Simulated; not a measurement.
Input, command and steps of a relaxation.

```yaml
crystal:
  lattice:
    - [-4.239, 4.239, 3.59275]
    - [4.239, -4.239, 3.59275]
    - [4.239, 4.239, -3.59275]
  atoms:
    - { symbol: Tl, position: [0.25, 0.25, 0.0] }
    - { symbol: Tl, position: [0.75, 0.75, 0.0] }
    - { symbol: In, position: [0.75, 0.25, 0.5] }
    - { symbol: In, position: [0.25, 0.75, 0.5] }
    - { symbol: Te, position: [0.68, 0.18, 0.86] }
    - { symbol: Te, position: [0.18, 0.32, 0.5] }
    - { symbol: Te, position: [0.32, 0.82, 0.14] }
    - { symbol: Te, position: [0.82, 0.68, 0.5] }
basis:
  ecutwfc: 420
kpoints:
  mp_grid: { grid: [6, 6, 6] }
hamiltonian:
  xc: pbe
  dispersion: d3bj
scf:
  occupations: { method: gaussian, width: 0.02 }
output:
  forces: true
  stress: true
  eigenvalues: true
relax:
  adjacent_minimum: "off"
  f_tol: 0.005
  max_steps: 80
  cell: { stress_tol: 0.05 }
```

```bash
dft run input.yaml --threads 2 --pin off --max-ram 5120MiB --backend cpu --events-out ev --progress --plain --runs-dir out
```

Level of theory: DFT PBE+D3(BJ), scalar-relativistic, plane waves, PAW.

Of 5 frames 4 are shown, positions in Å and forces in eV/Å; the SCF threshold varies from step to step. Steps run on the plane waves of an earlier cell, with a Pulay correction in the pressure. The basis is chosen afresh for the last frame, the zero of the energies, and at times for earlier ones too; energy and pressure step there, also at an unchanged geometry.

```xyz
8
Lattice="-4.2390 4.2390 3.5928 4.2390 -4.2390 3.5928 4.2390 4.2390 -3.5928" Properties=species:S:1:pos:R:3:forces:R:3 pbc="T T T" step=1 free_energy_over_end_meV_per_atom=4.20 pressure_GPa=0.64
Tl    0.0000    0.0000    1.7964    0.0000    0.0000    0.0000
Tl    0.0000    0.0000    5.3891    0.0000    0.0000    0.0000
In    0.0000    4.2390    1.7964    0.0000    0.0000    0.0000
In    4.2390    0.0000    1.7964    0.0000    0.0000    0.0000
Te    1.5260    5.7650    0.0000    0.2486    0.2486    0.0000
Te    2.7130    1.5260    0.0000   -0.2486    0.2486    0.0000
Te    2.7130   -1.5260    3.5928   -0.2486   -0.2486    0.0000
Te    1.5260    2.7130    3.5928    0.2486   -0.2486    0.0000
8
Lattice="-4.2339 4.2339 3.5862 4.2339 -4.2339 3.5862 4.2339 4.2339 -3.5862" Properties=species:S:1:pos:R:3:forces:R:3 pbc="T T T" step=2 free_energy_over_end_meV_per_atom=1.42 pressure_GPa=-0.48
Tl    0.0000    0.0000    1.7931    0.0000    0.0000    0.0000
Tl    0.0000    0.0000    5.3793    0.0000    0.0000    0.0000
In    0.0000    4.2339    1.7931    0.0000    0.0000    0.0000
In    4.2339    0.0000    1.7931    0.0000    0.0000    0.0000
Te    1.5803    5.8142    0.0000   -0.1349   -0.1349    0.0000
Te    2.6536    1.5803    0.0000    0.1349   -0.1349    0.0000
Te    2.6536   -1.5803    3.5862    0.1349    0.1349    0.0000
Te    1.5803    2.6536    3.5862   -0.1349    0.1349    0.0000
8
Lattice="-4.2267 4.2267 3.5941 4.2267 -4.2267 3.5941 4.2267 4.2267 -3.5941" Properties=species:S:1:pos:R:3:forces:R:3 pbc="T T T" step=3 free_energy_over_end_meV_per_atom=-0.02 pressure_GPa=-0.07
Tl    0.0000    0.0000    1.7970    0.0000    0.0000    0.0000
Tl    0.0000    0.0000    5.3911    0.0000    0.0000    0.0000
In    0.0000    4.2267    1.7970    0.0000    0.0000    0.0000
In    4.2267    0.0000    1.7970    0.0000    0.0000    0.0000
Te    1.5597    5.7863    0.0000   -0.0095   -0.0095    0.0000
Te    2.6670    1.5597    0.0000    0.0095   -0.0095    0.0000
Te    2.6670   -1.5597    3.5941    0.0095    0.0095    0.0000
Te    1.5597    2.6670    3.5941   -0.0095    0.0095    0.0000
8
Lattice="-4.2238 4.2238 3.5942 4.2238 -4.2238 3.5942 4.2238 4.2238 -3.5942" Properties=species:S:1:pos:R:3:forces:R:3 pbc="T T T" step=5 free_energy_over_end_meV_per_atom=0.00 pressure_GPa=-0.01
Tl    0.0000    0.0000    1.7971    0.0000    0.0000    0.0000
Tl    0.0000    0.0000    5.3912    0.0000    0.0000    0.0000
In    0.0000    4.2238    1.7971    0.0000    0.0000    0.0000
In    4.2238    0.0000    1.7971    0.0000    0.0000    0.0000
Te    1.5580    5.7818    0.0000    0.0008    0.0008    0.0000
Te    2.6658    1.5580    0.0000   -0.0008    0.0008    0.0000
Te    2.6658   -1.5580    3.5942   -0.0008   -0.0008    0.0000
Te    1.5580    2.6658    3.5942    0.0008   -0.0008    0.0000
```

Time: 71 s on 2 threads of Arm Neoverse V2, with other jobs on the host, peak memory 0.82 GiB.

Spin–orbit coupling is left out, which can shift energies with elements as heavy as these. An atom lies near a switch of its D3 coefficient C6 between reference coordination numbers, so the dispersion energy changes steeply there and can make or shift the minimum.